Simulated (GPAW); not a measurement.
Runs of GPAW 26.7.0 on Nb3Sn. The structure is cubic, space group Pm-3n (No. 223). Conventional cell: a = 5.282 Å, b = 5.282 Å, c = 5.282 Å, α = 90.00°, β = 90.00°, γ = 90.00°. Around Sn (site symmetry m-3) lie 12 Nb at 2.95 Å. Nb (site symmetry -4m2) has 2 Nb at 2.64 Å and 4 Sn at 2.95 Å as nearest neighbours. 

| level | gap on the mesh (eV) | pressure (GPa) | relaxed volume (Å³/atom) |
| --- | --- | --- | --- |
| PBEsol | none | 0.1 | (b) |
| PBEsol+D4 | none | 0.2 | (a) |
| PBEsol+D3(BJ) | none | 0.0 | 17.42 |
| PBEsol+D3(BJ)+ATM | none | 0.0 | 17.53 |
| PBEsol+D3 | none | 0.0 | 17.55 |

Alike in all rows: task relaxation of cell and atoms; potentials or basis PAW data sets generated in the run's folder for this functional, pw; no spin polarisation; cell relaxed; k mesh 4 × 4 × 4; cutoff (eV) 600; smearing fermi-dirac 0.05 eV.

Task: Estimate the missing entries.

Result: (a) 17.84; (b) 18.05.

Caveats: the real-space grid changes only in steps as the cell moves; pairwise dispersion overbinds metals, which lowers pressure and volume (some runs).

A k mesh can miss the band edges, and the runs leave out spin-orbit coupling on Nb, Sn.

A gap of «none» marks a metal or a gap under the smearing width.

Cost: 5 timed runs behind this (inputs of 8 atoms) took 3.8 to 5.4 min of wall time each (median 5.3 min), on one thread of Arm Neoverse V2. For example: PBEsol cell relaxation, 3.8 min; PBEsol+D4 cell relaxation, 4.2 min; PBEsol+D3(BJ) cell relaxation, 5.3 min; PBEsol+D3 cell relaxation, 5.4 min. This isn't a like-for-like benchmark. The hosts were shared with other jobs.
